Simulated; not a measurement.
Method: DFT PBE, scalar-relativistic, plane waves, PAW. Settings: cutoff 420 eV, Γ-centred meshes spaced at most about 0.3 Å⁻¹, and about 0.25 Å⁻¹ or finer for metals (2π included), Gaussian smearing. No spin polarisation.

Each guess is relaxed in cell and atoms at zero pressure, on a coarse mesh first where it starts far from rest and then on a converged one. The steps can't lower the symmetry of the start, but it can rise. Energies are static (0 K, no zero-point motion).

Two unrelaxed guesses for HfOs:

A.

```
Hf Os
1.0
     2.98385    0.00000    0.00000
    -1.49192    2.58409    0.00000
     0.00000    0.00000    4.26849
Hf Os
1 1
Direct
  0.00000 0.00000 0.00000
  0.00000 0.00000 0.50000
```

B.

```
Hf Os
1.0
     3.70659    0.00000    0.00000
    -1.85329    3.21000    0.00000
     0.00000    0.00000    6.65044
Hf Os
2 2
Direct
  0.00000 0.00000 0.17680
  0.00000 0.00000 0.82320
  0.33333 0.66667 0.50000
  0.66667 0.33333 0.50000
```

Problem. Do they relax into the same structure? If not, which is lower?

Solution. No. B ends lower, by 264 meV/atom. A: P6/mmm at 16.5 Å³/atom → P6/mmm at 18.5 Å³/atom; B: P6/mmm at 19.8 Å³/atom → P6/mmm at 25.1 Å³/atom. Counting all near atoms (those within 1.25 times the shortest distance at each site; a plus sign parts nearer from farther groups), the end of A has Hf 2+6, Os 2+6 and the end of B has Hf 8, Os 3+6. End of A. Conventional cell: a = 2.877 Å, c = 5.158 Å. Around Hf lie 2 Os at 2.58 Å and 6 Hf at 2.88 Å; Os is surrounded by 2 Hf at 2.58 Å and 6 Os at 2.88 Å. End of B. Conventional cell: a = 4.246 Å, c = 6.430 Å. Hf has 6 Os at 2.90 Å, 1 Hf at 3.09 Å and 1 Hf at 3.34 Å; Os is surrounded by 3 Os at 2.45 Å and 6 Hf at 2.90 Å.

Ends held by symmetry can be saddle points. Neither end is the lowest form computed: that has the caesium chloride type, space group Pm-3m (No. 221), is reached from a cell as deposited in COD and lies 1.10 eV/atom below the better end. Even the lowest of the cells shown lies +0.44 eV/atom against the elements. Spin–orbit coupling, which can matter for Hf and Os, is left out. Some candidate types were left out of the draw beforehand, so a known form may be missing.
